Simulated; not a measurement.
# MgTe: pressure against volume

MgTe, Fm-3m, a = 5.951 Å. This isn't the usual stable structure of the compound. The program: r2SCAN, PAW, 500 eV, Γ-centred 8×8×8 mesh on 2 atoms, Gaussian smearing 0.02 eV; no spin polarisation. Symmetry fixes shape and atoms, so the cell is only scaled; pressure is positive in compression.

```
V (Å³/atom) P (GPa)
     24.761        ?
     25.551     1.58
     26.341    -0.04
     27.132    -1.43
     27.922    -2.62
```

Task: Take V0 = 26.341 Å³/atom, count pressures from its P0 = -0.04 GPa, fit the third-order Birch–Murnaghan form to the other rows, and predict the missing pressure.

Result: With the Eulerian strain f = ½[(V0/V)^(2/3) − 1] and y = (P − P0)/[3f(1 + 2f)^(5/2)], the form is the line y = B0 + 1.5 B0 (B0′ − 4) f. Rows (f, y): 0.01025, 50.1; -0.00977, 49.8; -0.01906, 49.7. Means f = -0.006193, y = 49.867; Σ(Δf)² = 0.0004487, ΣΔfΔy = 0.006220; the slope is their ratio. y = 49.95 + 13.86 f GPa, so B0 = 50.0 GPa and B0′ = 4 + 2 × (13.86)/(3 × 49.95) = 4.18. At V = 24.761, f = 0.02105, y = 50.24 and P = 3.48 GPa. The run gave 3.47 GPa, so the fit is 0.01 GPa too high, a small miss on the scale of the series. The form still works here, 33 % of the fitted range beyond its end.

Cost: 5 runs of about 0.54 core-minutes in all, on Arm Neoverse V1 (shared hosts).